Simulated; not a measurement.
Runs of the program on Ta2CN. Symmetry: P4/mmm, No. 123, tetragonal system. The conventional cell has a = 3.147 Å, b = 3.147 Å, c = 4.458 Å, α = 90.00°, β = 90.00°, γ = 90.00°. Ta (site symmetry 4/mmm) is surrounded by 4 C at 2.23 Å and 2 N at 2.23 Å. Around Ta (site symmetry 4/mmm) lie 4 N at 2.23 Å and 2 C at 2.23 Å. N (site symmetry 4/mmm) is surrounded by 6 Ta at 2.23 Å. C (site symmetry 4/mmm) is surrounded by 6 Ta at 2.23 Å. The cell comes from a database or a generator and needn't be the stable form of this composition.

```tsv
task	level	cutoff (eV)	basis error allowed	pressure (GPa)
band structure	r2SCAN	323	0.002 eV/atom	(a)
single point	PBEsol	350	0.001 eV/atom	-10.2
band structure	LDA	322	0.002 eV/atom	-16.3
band structure	PBEsol	323	0.002 eV/atom	-10.2
```

Alike in all rows: potentials or basis all-electron LAPW, scalar-relativistic; no spin polarisation; cell as given; k mesh 8 × 8 × 6; smearing fermi-dirac 0.05 eV.

**Question.** Estimate the missing entries.

**Answer.** (a) -5.5.

Not every run made on this cell is shown here.

Timing: 4 timed runs behind this (inputs of 4 atoms) took 35 to 52 s of wall time each, on 2 threads of AMD EPYC (Zen 3) or AMD EPYC 7R43 (Zen 3). For example: PBEsol band structure, 35 s; PBEsol single point, 52 s. The times give a sense of scale, and aren't a controlled comparison. The hosts were shared, and the program was a development build.
